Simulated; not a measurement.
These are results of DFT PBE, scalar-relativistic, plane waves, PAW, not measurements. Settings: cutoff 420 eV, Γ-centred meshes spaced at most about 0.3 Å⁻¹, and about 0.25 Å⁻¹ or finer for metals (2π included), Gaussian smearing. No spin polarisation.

All energies are static (0 K, no zero-point motion).

Two relaxed structures of Be2Re:

A.

```xyz
6
Lattice="0.0000 3.0916 3.0916 3.0916 0.0000 3.0916 3.0916 3.0916 0.0000" Properties=species:S:1:pos:R:3 pbc="T T T"
Be    0.7729    0.7729    0.7729
Be    2.3187    2.3187    0.7729
Be    2.3187    0.7729    2.3187
Be    0.7729    2.3187    2.3187
Re    3.0916    3.0916    3.0916
Re    4.6375    4.6375    4.6375
```

B.

```xyz
3
Lattice="3.7112 0.0000 0.0000 -1.8556 3.2140 0.0000 0.0000 0.0000 2.6063" Properties=species:S:1:pos:R:3 pbc="T T T"
Be    0.0000    2.1427    1.3031
Be    1.8556    1.0713    1.3031
Re    0.0000    0.0000    0.0000
```

Problem. Which form is favoured at zero pressure, and by what margin per atom?

Solution. A is lower, by 286 meV/atom. A has the cubic Laves (C15) type, space group Fd-3m (No. 227), 9.9 Å³/atom and no gap on its mesh; B has space group P6/mmm (No. 191), 10.4 Å³/atom and no gap. Counting all near atoms (those within 1.25 times the shortest distance at each site; a plus sign parts nearer from farther groups), A has Be 6+6, Re 16 and B has Be 3+8, Re 14. The denser one is the lower, and pressure would at first widen the difference. Both come from invented guesses. Shaken at random and relaxed again, A came back. The lowest form computed isn't among them: it has the hexagonal Laves (C14) type, space group P6_3/mmc (No. 194), 9.9 Å³/atom, is reached from a Materials Project cell and lies 10 meV/atom below the best shown. Checks on A: no imaginary mode at Γ (other wave vectors untested).

These runs have no spin–orbit coupling, which can matter for Re. Cells without such a test can be saddle points. Some types were kept out of the candidates beforehand, so the set may lack a known form.
